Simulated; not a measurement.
Clean, relaxed (100) surface of SiNi₃, space group Pm-3m (No. 221) (top face towards +c; atoms held fixed, by place in the list: 1, 2, 3, 4, 5, 6):

```yaml
crystal:
  lattice:
    - [3.46125, 0.00000, 0.00000]
    - [0.00000, 3.46125, 0.00000]
    - [0.00000, 0.00000, 25.65311]
  atoms:
    - { symbol: Ni, position: [0.00000, 0.50000, 0.33134] }
    - { symbol: Ni, position: [0.50000, 0.00000, 0.33134] }
    - { symbol: Si, position: [0.00000, 0.00000, 0.39881] }
    - { symbol: Ni, position: [0.50000, 0.50000, 0.39881] }
    - { symbol: Ni, position: [0.00000, 0.50000, 0.46627] }
    - { symbol: Ni, position: [0.50000, 0.00000, 0.46627] }
    - { symbol: Si, position: [0.00000, 0.00000, 0.53151] }
    - { symbol: Ni, position: [0.50000, 0.50000, 0.53490] }
    - { symbol: Ni, position: [0.00000, 0.50000, 0.60186] }
    - { symbol: Ni, position: [0.50000, 0.00000, 0.60186] }
    - { symbol: Si, position: [0.00000, 0.00000, 0.66342] }
    - { symbol: Ni, position: [0.50000, 0.50000, 0.67109] }
```

These are results of an electronic-structure code, DFT PBEsol, scalar-relativistic, plane waves, PAW, not measurements. Plane waves to 420 eV, a k mesh through Γ of 8×8×1 on the computed 12-atom cell and Gaussian smearing (0.10 eV); no spin polarisation. The cell repeats along c with a dipole correction in the vacuum.

F (atom) is adsorbed on the top face, one adsorbate per 12.0 Å², and relaxed from 2 starting sites (fractions of a and b). E_ads counts from the clean slab and the free adsorbate (spin-polarised where it has unpaired electrons); negative means bound. Heights count from the highest slab atom after relaxation. Δφ is the top face's. Δp counts per cell along +c. Bonded neighbours lie within 1.25 times the sum of covalent radii (1.35 for H) and, on that scale, within 12 % of the closest. With the adsorbate the cell is lengthened along c to keep the vacuum.

```csv
start,ends at,E_ads (eV),height (Å),shortest contact,Δφ (eV),Δp (e·Å)
"top (Ni) at (0.50, 0.50)","(0.50, 0.50), 1 bonded neighbour (Ni)",-3.77,1.76,F–Ni 1.76 Å,+4.19,-0.277
"bridge (Ni-Si) at (0.25, 0.75)","(0.00, 0.00), 1 bonded neighbour (Si)",-4.92,1.64,F–Si 1.64 Å,+1.72,-0.114
```

Among the sites tried, the lowest end comes from the bridge (Ni-Si) at (0.25, 0.75) start; other sites may lie lower.

Each end is the local minimum or symmetric point that its start leads to.

Spin polarisation was left out, and a magnetic state may lie lower.

Cost: 3 runs of about 42 core-minutes in all, on Arm Neoverse V1 (shared hosts).